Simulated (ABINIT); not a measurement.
Set up this calculation in ABINIT 10.8.3 (patched build), as the native input.

| Quantity | Value |
| --- | --- |
| Task | band structure |
| Functional | BP86 |
| Potentials or basis | JTH PAW PBE v2.0 |
| Cutoff | 544 eV |
| k mesh | 8 × 8 × 5 |
| Occupations | fermi-dirac, width 0.05 eV |
| Spin | no spin polarisation |
| Fine-grid cutoff | 1088.46 eV |
| Exchange and correlation inside the PAW spheres | full angular mesh (pawxcdev 0, this build's default; the released program takes 1) |

Crystal: HfS2.

```xyz
3
Lattice="3.6397 0.0000 0.0000 -1.8198 3.1520 0.0000 0.0000 0.0000 6.0556" Properties=species:S:1:pos:R:3 pbc="T T T"
Hf    0.0000    0.0000    0.0000
S     0.0000    2.1014    1.4294
S     1.8198    1.0507    4.6262
```

The cell is a database's computed one.

The input as run:

run.abi

```
ndtset 2

pp_dirpath "./"
pseudos "Hf.GGA_PBE-JTH.xml, S.GGA_PBE-JTH.xml"

acell 6.8779684858 6.8779684858 11.4433545989
rprim
     1.0000000000     0.0000000000     0.0000000000
    -0.5000000000     0.8660254038     0.0000000000
     0.0000000000     0.0000000000     1.0000000000
ntypat 2
znucl 72 16
natom 3
typat 1 2 2
xred
     0.0000000000     0.0000000000     0.0000000000
     0.3333333333     0.6666666667     0.2360479500
     0.6666666667     0.3333333333     0.7639520500

ecut 20.0
pawecutdg 40.0

ixc -106132

occopt 3
tsmear 0.00183747

nstep 100

iomode 3
prtwf 0
prteig 0
prtebands 0
enunit 1
prtden1 1

kptopt1 1
ngkpt1 8 8 5
nshiftk1 1
shiftk1 0.0 0.0 0.0
nband1 16
tolvrs1 1.0e-9

iscf2 -2
getden2 1
nband2 20
nbdbuf2 2
tolwfr2 1.0e-12
kptopt2 -7
ndivsm2 6
prteig2 1
prtvol2 -3
kptbounds2
     0.0000000000     0.0000000000     0.0000000000
     0.5000000000     0.0000000000     0.0000000000
     0.3333333333     0.3333333333     0.0000000000
     0.0000000000     0.0000000000     0.0000000000
     0.0000000000     0.0000000000     0.5000000000
     0.5000000000     0.0000000000     0.5000000000
     0.3333333333     0.3333333333     0.5000000000
     0.0000000000     0.0000000000     0.5000000000
```

Potentials or basis: JTH PAW PBE v2.0.

Command:

```sh
$ abinit run.abi > log 2>&1
```

Results of the run:

- Pressure: 1.8 GPa
- Largest force: 0.175 eV/Å
- Band gap on the k mesh: 1.20 eV, indirect (least direct gap 1.91 eV)
- Band gap along the path: 1.18 eV, indirect (least direct gap 1.97 eV)
- Valence electrons inside the program's atomic spheres: Hf 9.41; S 3.62

Caveat: the PAW data sets were made with another functional, which shifts forces and pressure a little; spin-orbit coupling is left out, which moves the levels of the heavy elements.

Wall time 120 s on 1 thread of Arm Neoverse V1, with other jobs on the host, peak memory 0.15 GiB.
